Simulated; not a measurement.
Property card for ScAg

Method: DFT PBE, scalar-relativistic, plane waves, PAW.

Settings: cutoff 420 eV, Γ-centred mesh 12×12×12 on the computed 2-atom cell, Gaussian smearing of 0.10 eV; no spin polarisation.

The structure is relaxed at this level of theory with its symmetry kept. Whether it is the stable form of this composition wasn't checked.

```
Sc Ag
1.0
     3.43706    0.00000    0.00000
     0.00000    3.43706    0.00000
     0.00000    0.00000    3.43706
Sc Ag
1 1
Direct
  0.50000 0.50000 0.50000
  0.00000 0.00000 0.00000
```

```json
{"Space group": "Pm-3m (No. 221)", "Volume per atom": "20.30 Å³", "Formation energy from the elements' standard states (uncorrected)": "-0.293 eV/atom", "Kohn–Sham band gap": "none (metal)", "Density of states at the Fermi level": "1.46 states/eV per cell", "Löwdin character within 0.5 eV of the Fermi level": "Sc 3d 78 %, unprojected 13 %", "Bulk modulus": "82 GPa", "Its pressure derivative": "4.6", "Bader charges (e)": "Sc (1 in the cell) 1.44, Ag (1 in the cell) -1.44"}
```

Timing: 11 of the runs behind this took 2.7 to 18 s of wall time each (median 3.8 s), on one thread of Arm Neoverse V1 (where recorded). Among them: PBE single point (8 runs), 2.7 to 16 s each; PBE cell relaxation, 18 s. This isn't a like-for-like benchmark. Some hosts were shared, and the program was a development build.
